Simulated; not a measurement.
**ScIn3: under pressure**

The task here is to estimate one member of a computed series from the others.

Program: an electronic-structure code. Level of theory: DFT r2SCAN, scalar-relativistic, plane waves, PAW. These are calculated values, not measurements.

1 further run of the same task is left out (set aside as unsound or not needed).

## The system as given

Symmetry: Pm-3m, No. 221, cubic system. Conventional cell: a = 4.493 Å, b = 4.493 Å, c = 4.493 Å, α = 90.00°, β = 90.00°, γ = 90.00°. Sc (site symmetry m-3m) has 12 In at 3.18 Å in its first shell of neighbours. In (site symmetry 4/mmm) is surrounded by 4 Sc at 3.18 Å and 8 In at 3.18 Å.

Structure file:

```cif
data_structure
_symmetry_space_group_name_H-M 'P 1'
_symmetry_Int_Tables_number 1
_cell_length_a 4.4926
_cell_length_b 4.4926
_cell_length_c 4.4926
_cell_angle_alpha 90.000
_cell_angle_beta 90.000
_cell_angle_gamma 90.000
_cell_volume 90.67
loop_
_atom_site_label
_atom_site_type_symbol
_atom_site_fract_x
_atom_site_fract_y
_atom_site_fract_z
_atom_site_occupancy
Sc1 Sc 0.00000 0.00000 0.00000 1
In1 In 0.00000 0.50000 0.50000 1
In2 In 0.50000 0.00000 0.50000 1
In3 In 0.50000 0.50000 0.00000 1
```

This cell was relaxed beforehand with the same method: volume 22.67 Å³/atom, gap on the mesh none (metal).

Set-up of the first run:

Contents of input.yaml:

```yaml
crystal:
  lattice:
    - [4.5347538099, 0.0, 0.0]
    - [0.0, 4.5347538099, 0.0]
    - [0.0, 0.0, 4.5347538099]
  atoms:
    - { symbol: Sc, position: [0.0, 0.0, 0.0] }
    - { symbol: In, position: [0.0, 0.5, 0.5] }
    - { symbol: In, position: [0.5, 0.0, 0.5] }
    - { symbol: In, position: [0.5, 0.5, 0.0] }
basis:
  ecutwfc: 500
kpoints:
  mp_grid: { grid: [10, 10, 10] }
hamiltonian:
  xc: r2scan
scf:
  occupations: { method: gaussian, width: 0.1 }
output:
  forces: true
  stress: true
  eigenvalues: true
relax:
  adjacent_minimum: "off"
  f_tol: 0.008
  max_steps: 50
  cell: { stress_tol: 0.08, p_target: -3.0 }
```

Started as:

```console
$ dft run input.yaml --threads 1 --pin off --max-ram 2560MiB --backend cpu --events-out ev --progress --plain --runs-dir out
```

Steps of the session up to this table: Relaxing at -3 GPa; Target pressure 3 GPa; 8 GPa; Target pressure 15 GPa; 30 GPa; Relaxing at 60 GPa.

One table of the session follows, with a row left open; its other results are not shown here.

Lengths are those of the vectors of the cell that was run:

```
P (GPa)  V (Å³/atom)  a (Å)  b (Å)  c (Å)  ΔH (eV/atom)
     -3        23.87  4.571  4.571  4.571        -0.435
      0        22.67  4.493  4.493  4.493         0.000
      3        21.74  4.430  4.430  4.430         0.415
      8            ?      ?      ?      ?             ?
     15        19.30  4.258  4.258  4.258         1.942
     30        17.55  4.125  4.125  4.125         3.660
     60        15.50  3.958  3.958  3.958         6.734
```

Estimate the missing values for P (GPa) = 8.

Worked estimate for «V (Å³/atom)». A straight line through the neighbours (3, 21.74) and (15, 19.30) gives 21.74 + (19.30 − 21.74) × (8 − 3) / (15 − 3) = 20.72; a parabola fitted to 4 rows on both sides gives 20.63.

**Answer.** V (Å³/atom): 20.52; a (Å): 4.346; b (Å): 4.346; c (Å): 4.346; ΔH (eV/atom): 1.074. In «V (Å³/atom)» the line misses by +0.20 and the parabola by +0.11.

ΔH is E + PV over the energy at zero pressure; a, b and c are the vectors of the computed cell. 

Timing: 7 timed runs behind this (inputs of 4 atoms) took 73 s to 1.7 min of wall time each (median 80 s), on one thread of Arm Neoverse V1 or Arm Neoverse V2. Among them: r2SCAN cell relaxation, 80 s. The hosts were shared with other jobs. The program was a development build.
